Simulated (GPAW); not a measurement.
# Ti2O (P-3m1) in GPAW: electron localisation function with revPBE+D3(BJ)

Aim: the electron localisation function of Ti2O with revPBE+D3(BJ).

Program: GPAW 26.7.0. These are calculated values, not measurements. Logs are shortened: lines on timing, memory, paths and dates and some standing lists are left out, and cuts for length are marked. The log counts tension as positive stress, the text compression.

## (1) The cell of the first run

Symmetry: P-3m1, No. 164, trigonal system. Conventional cell: a = 2.839 Å, b = 2.839 Å, c = 4.584 Å, α = 90.00°, β = 90.00°, γ = 120.00°. Ti (site symmetry 3m) is surrounded by 3 O at 2.08 Å. Around O (site symmetry -3m) lie 6 Ti at 2.08 Å.

## (2) Electron localisation function, revPBE+D3(BJ) (volume scaled by 0.92)

Contents of run.py:

```python
from ase.calculators.mixing import SumCalculator
from ase.dft.bandgap import bandgap
from ase.io import read, write
from ase.units import Bohr, GPa
from dftd3.ase import DFTD3
from gpaw import GPAW, PW
from gpaw.elf import elf_from_dft_calculation

atoms = read('Ti2O.xyz')

calc = GPAW(mode=PW(800),
            xc='revPBE',
            kpts={'size': (11, 11, 6), 'gamma': True},
            occupations={'name': 'methfessel-paxton', 'order': 0, 'width': 0.05},
            nbands=29,
            convergence={'density': 1e-05, 'energy': 1e-05},
            maxiter=150,
            txt='gpaw.txt')
atoms.calc = SumCalculator([calc, DFTD3(method='revpbe', damping='d3bj')])
energy = atoms.get_potential_energy()
forces = atoms.get_forces()
stress = atoms.get_stress()
calc.write('gs.gpw')
write('result.traj', atoms)
print(f'Energy: {energy:.6f} eV')
print('Forces (eV/A):')
print(forces.round(4))
print('Stress (GPa):', (stress / GPa).round(3))
print('Fermi level:', round(calc.get_fermi_level(), 4), 'eV')
print(f'Gap: {bandgap(calc)[0]:.4f} eV, direct: {bandgap(calc, direct=True)[0]:.4f} eV')

# fields on the real-space grid
write('density.cube', atoms, data=calc.get_pseudo_density() * Bohr**3)
write('potential.cube', atoms, data=calc.get_electrostatic_potential())
write('elf.cube', atoms, data=elf_from_dft_calculation(calc).data)
```

Contents of Ti2O.xyz:

```xyz
3
Lattice="2.8393758200 0.0000000000 0.0000000000 -1.4196879100 2.4589715910 0.0000000000 0.0000000000 0.0000000000 4.5838111400" Properties=species:S:1:pos:R:3 pbc="T T T"
Ti    -0.0000000001      1.6393143941      3.3061196228
Ti     1.4196879101      0.8196571969      1.2776915172
O      0.0000000000      0.0000000000      0.0000000000
```

Potentials or basis: the program's PAW data sets (release 1.2.1) made for this functional, pw.

On the command line:

```bash
OMP_NUM_THREADS=1 python run.py
```

gpaw.txt:

```text
__  _  _
 | _ |_)|_||  |
 |__||  | ||/\| - 26.7.0

Input parameters:
  mode=PW(ecut=800.0),
  convergence={'density': 1e-05, 'energy': 1e-05},
  kpts=MonkhorstPack(size=(11, 11, 6), gamma=True),
  maxiter=150,
  nbands=29,
  occupations=Occupations(name='methfessel-paxton', order=0, width=0.05),
  xc=XC(name='revPBE')

Diagonalizing LCAO Hamiltonian
Converting LCAO to pw mode

        Ti

           Ti

       O

Atoms  # Å, Bohr magnetons
|   | symbol |         x |        y |        z |    initial magnetic moments |
|---|--------|-----------|----------|----------|-----------------------------|
| 0 |     Ti | -0.000000 | 1.639314 | 3.306120 | ( 0.0000,  0.0000,  0.0000) |
| 1 |     Ti |  1.419688 | 0.819657 | 1.277692 | ( 0.0000,  0.0000,  0.0000) |
| 2 |      O |  0.000000 | 0.000000 | 0.000000 | ( 0.0000,  0.0000,  0.0000) |

Unit cell  # Å
| periodic |         x |        y |        z |  lengths |     angles |
|----------|-----------|----------|----------|----------|------------|
|      yes |  2.839376 | 0.000000 | 0.000000 | 2.839376 |  90.000000 |
|      yes | -1.419688 | 2.458972 | 0.000000 | 2.839376 |  90.000000 |
|      yes |  0.000000 | 0.000000 | 4.583811 | 4.583811 | 120.000000 |

Number of symmetries: 12
Symmetry operations  # r_c * U_cc + t_c -> r_c
|    | kind |            matrix            |
|----|------|------------------------------|
|  0 |  σ   |  1, 1, 0,  0,-1, 0,  0, 0, 1 |
|  1 |  S6  |  1, 1, 0, -1, 0, 0,  0, 0,-1 |
|  2 |  E   |  1, 0, 0,  0, 1, 0,  0, 0, 1 |
|  3 |  C2  |  1, 0, 0, -1,-1, 0,  0, 0,-1 |
|  4 |  C2  |  0, 1, 0,  1, 0, 0,  0, 0,-1 |
|  5 |  C3  |  0, 1, 0, -1,-1, 0,  0, 0, 1 |
|  6 |  S6  |  0,-1, 0,  1, 1, 0,  0, 0,-1 |
|  7 |  σ   |  0,-1, 0, -1, 0, 0,  0, 0, 1 |
|  8 |  σ   | -1, 0, 0,  1, 1, 0,  0, 0, 1 |
|  9 |  i   | -1, 0, 0,  0,-1, 0,  0, 0,-1 |
| 10 |  C3  | -1,-1, 0,  1, 0, 0,  0, 0, 1 |
| 11 |  C2  | -1,-1, 0,  0, 1, 0,  0, 0,-1 |

BZ-sampling:
  Number of BZ points: 726
  Number of IBZ points: 84

  Monkhorst-Pack size: [11, 11, 6]
  Monkhorst-Pack shift: [0.0, 0.0, 0.08333333333333333]

K-points  # in reciprocal-cell coordinates
|     |                                coordinates |     weight |
|-----|--------------------------------------------|------------|
|   0 | (  0.00000000,   0.00000000,   0.00000000) | 0.00137741 |
|   1 | (  0.00000000,   0.00000000,   0.16666667) | 0.00275482 |
|   2 | (  0.00000000,   0.00000000,   0.33333333) | 0.00275482 |
|   3 | (  0.00000000,   0.00000000,   0.50000000) | 0.00137741 |
|   4 | (  0.09090909,   0.00000000,  -0.33333333) | 0.00826446 |
|   5 | (  0.09090909,   0.00000000,  -0.16666667) | 0.00826446 |
|   6 | (  0.09090909,   0.00000000,   0.00000000) | 0.00826446 |
|   7 | (  0.09090909,   0.00000000,   0.16666667) | 0.00826446 |
|   8 | (  0.09090909,   0.00000000,   0.33333333) | 0.00826446 |
|   9 | (  0.09090909,   0.00000000,   0.50000000) | 0.00826446 |
| ... |                                            |            |
|  83 | (  0.45454545,   0.45454545,   0.50000000) | 0.00826446 |

Plane wave coefficients: 1677
Cutoff: 800.0 eV

Spin-components: 1 (collinear spins)
Bands:           29
Projectors:      17
Spin-degeneracy: 2
Datatype:        complex128

Parallelization:
  kpt:    1
  domain: 1
  band:   1

Density:
  Valence electrons: 30.0
  Components: 1
  Grid points: [20 20 30]
  Charge: 0.0  # |e|

Potential:
  Grid points: [20 20 30]

species:
  Ti:
    name:    Titanium
    Z:       22.0
    valence: 12
    core:    10
    charge:  0.0  # [|e|]
    compensation charges:
      type: gauss
      rc: 0.38  # [Å]
      lmax: 2
    cutoffs:
      filter: 2.23  # [Å]
      core: 1.02  # [Å]
    projectors
    | kind |    occ | energy [eV] | rcut [Å] |
    |------|--------|-------------|----------|
    |   3s |  2.000 |     -62.686 |    1.270 |
    |   4s |  2.000 |      -4.427 |    1.270 |
    |   3p |  6.000 |     -38.877 |    1.058 |
    |   4p |  0.000 |      -1.455 |    1.058 |
    |   3d |  2.000 |      -4.209 |    1.058 |
    |    d |        |      23.002 |    1.058 |

    Using partial waves for Ti as LCAO basis

  O:
    name:    Oxygen
    Z:       8.0
    valence: 6
    core:    2
    charge:  0.0  # [|e|]
    compensation charges:
      type: gauss
      rc: 0.21  # [Å]
      lmax: 2
    cutoffs:
      filter: 1.17  # [Å]
      core: 0.83  # [Å]
    projectors
    | kind |    occ | energy [eV] | rcut [Å] |
    |------|--------|-------------|----------|
    |   2s |  2.000 |     -23.998 |    0.688 |
    |   2p |  4.000 |      -8.969 |    0.598 |
    |    s |        |       3.214 |    0.688 |
    |    p |        |      18.243 |    0.598 |
    |    d |        |       0.000 |    0.619 |

    Using partial waves for O as LCAO basis

Reference energy: -48497.380007  # eV

eigensolver:
  PPCG
  Converge bands: occupied
  niter=2

density mixing:
  MSR1-Mixer
  Pratt-step length: 0.05
  Maximum mixing coefficient: 0.75
  Old densities: 10
  SVD Regularization: 0.005
  Good broyden scale: 1.0
  Trust region scale: 1.0
  Backstep threshold: 4.0
  History deletion threshold: 6.0
  Fourier metric: weight=20.0, sigma=0.015

occupation numbers:
  Methfessel-Paxton:
    width: 0.0500  # eV
    order: 0

poisson solver:
  ecut: 6400.0  # eV

xc functional:
  name: revPBE with 2 nearest neighbor stencil

convergence criteria:
- Maximum integral of absolute [dens]ity change: 1e-05 electrons / valence electron
- Maximum [total energy] change in last 3 cyles: 1e-05 eV / valence electron
- Maximum integral of absolute [eigenst]ate change: 4e-08 eV^2 / valence electron
maximum number of iterations: 150

SCF iterations
|iter     | |      energy | eigst |  dens |
|---------|-|-------------|-------|-------|
|iter:   1| |  -23.530632 | +0.23 |       |
|iter:   2| |  -23.188686 | -2.29 | -1.06 |
|iter:   3| |  -22.208263 | -1.19 | -1.12 |
|iter:   4| |  -22.217150 | -3.02 | -1.73 |
|iter:   5| |  -22.224667 | -3.04 | -2.03 |
|iter:   6| |  -22.223655 | -3.78 | -2.54 |
|iter:   7| |  -22.223757 | -4.84 | -3.07 |
|iter:   8| |  -22.223766c| -6.13 | -3.73 |
|iter:   9| |  -22.223767c| -7.26 | -4.20 |
|iter:  10| |  -22.223767c| -8.64c| -5.29c|

Converged in 10 steps
Energy contributions relative to reference atoms: (reference = -48497.380007)

Energy contributions:
  Kinetic:          48.893088
  Coulomb:         -44.469153
  Zero:              0.264981
  External:          0.000000
  Xc:              -26.911403
  Entropy:          -0.002560
  Spinorbit:         0.000000
  ----------------------------
  Free energy:     -22.225047
  Extrapolated:    -22.223767

dipole moment: (-3.980591, -6.894586, -12.852316)  # |e|*Ang

Fermi level: 12.162
Eigenvalues  # (at kpt = [0.000, 0.000, 0.000])
| band index |      eig [eV] | occ [0-2] |
|------------|---------------|-----------|
|          0 |       -44.958 |     2.000 |
|        ... |               |           |
|          6 |       -20.640 |     2.000 |
|          7 |       -20.640 |     2.000 |
|          8 |        -9.397 |     2.000 |
|          9 |         4.094 |     2.000 |
|         10 |         5.988 |     2.000 |
|         11 |         5.988 |     2.000 |
[... 8 lines left out ...]
|         20 |        13.663 |     0.000 |
|         21 |        16.830 |     0.000 |
|        ... |               |           |
|         28 |        30.524 |     0.000 |

No gap
No difference between direct/indirect transitions

Forces  # eV/Ang
|        x |        y |        z |
|----------|----------|----------|
|  0.00000 |  0.00000 |  0.98219 |  # Ti   0
|  0.00000 | -0.00000 | -0.98219 |  # Ti   1
| -0.00000 |  0.00000 |  0.00000 |  # O    2

Stress tensor  # eV/Ang^3
|         x |         y |         z |
|-----------|-----------|-----------|
| -0.228763 |  0.000000 |  0.000000 |
| -0.000000 | -0.228763 |  0.000000 |
|  0.000000 |  0.000000 | -0.282397 |

# Writing to gs.gpw (mode='')
```

Run time: 72 s. Hardware: 1 thread of Arm Neoverse V1, shared host; peak memory 0.24 GiB.

Results:

| Quantity | Value |
| --- | --- |
| Free energy | -25.3510 eV |
| Pressure | 23.1 GPa |
| Largest force | 0.969 eV/Å |
| Band gap on the k mesh | none (metal or under the smearing width) |
| Dispersion energy per atom | -1.042 eV |

Forces in eV/Å, atoms in the order of the input:
```
Ti   0.000  0.000  0.969
Ti   0.000  0.000 -0.969
O    0.000  0.000  0.000
```

Levels at points of the mesh, in eV from the Fermi level:
| k point | band 11 | band 12 | band 13 | band 14 | band 15 | band 16 | band 17 | band 18 | band 19 | band 20 |
| --- | --- | --- | --- | --- | --- | --- | --- | --- | --- | --- |
| (0.00, 0.00, 0.00) | -6.17 | -6.17 | -3.61 | -0.48 | 0.40 | 0.48 | 0.48 | 1.03 | 1.03 | 1.50 |
| (0.00, 0.00, 0.50) | -6.28 | -6.28 | -2.20 | -1.47 | 0.08 | 0.08 | 1.58 | 2.21 | 2.21 | 2.61 |

Caveat: so large a pressure means that the cell lies far from this level's equilibrium, or that cutoff or potentials fall short; semilocal functionals often make such compounds metallic where correlation or magnetic order opens a gap, which also shifts bond lengths; pairwise dispersion overbinds metals, which lowers pressure and volume.
